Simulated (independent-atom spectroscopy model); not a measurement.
Calculated for a thin film: kinematic factor at the mean atomic weight, Rutherford cross section in the laboratory frame with L'Ecuyer screening, area = atoms × cross section. Energy loss, isotope splitting and nuclear resonances are left out, resolution is ideal, and atoms about as light as the ion give no peak. Conditions: 1.5 MeV ⁴He ions, scattering angle 120°.

Question: Which composition gives this spectrum?

| energy (keV) | relative intensity |
| --- | --- |
| 695 | 1.9 |
| 1288 | 26.8 |
| 1376 | 100.0 |

In this model the signal per atom, relative to the largest, is 0.0186 for the peak at 695, 0.358 for the peak at 1288, 1.00 for the peak at 1376.

A. La₂SeO₂
B. La₂Se₂O
C. La₂Se₃O
D. La₄Se₃O₄

Answer: D. Assignments: 695 O, 1288 Se, 1376 La. Intensity over signal per atom gives O 1.9/0.0186 ≈ 100, Se 26.8/0.358 ≈ 75, La 100.0/1.00 ≈ 100, in the ratio 4 : 3 : 4.
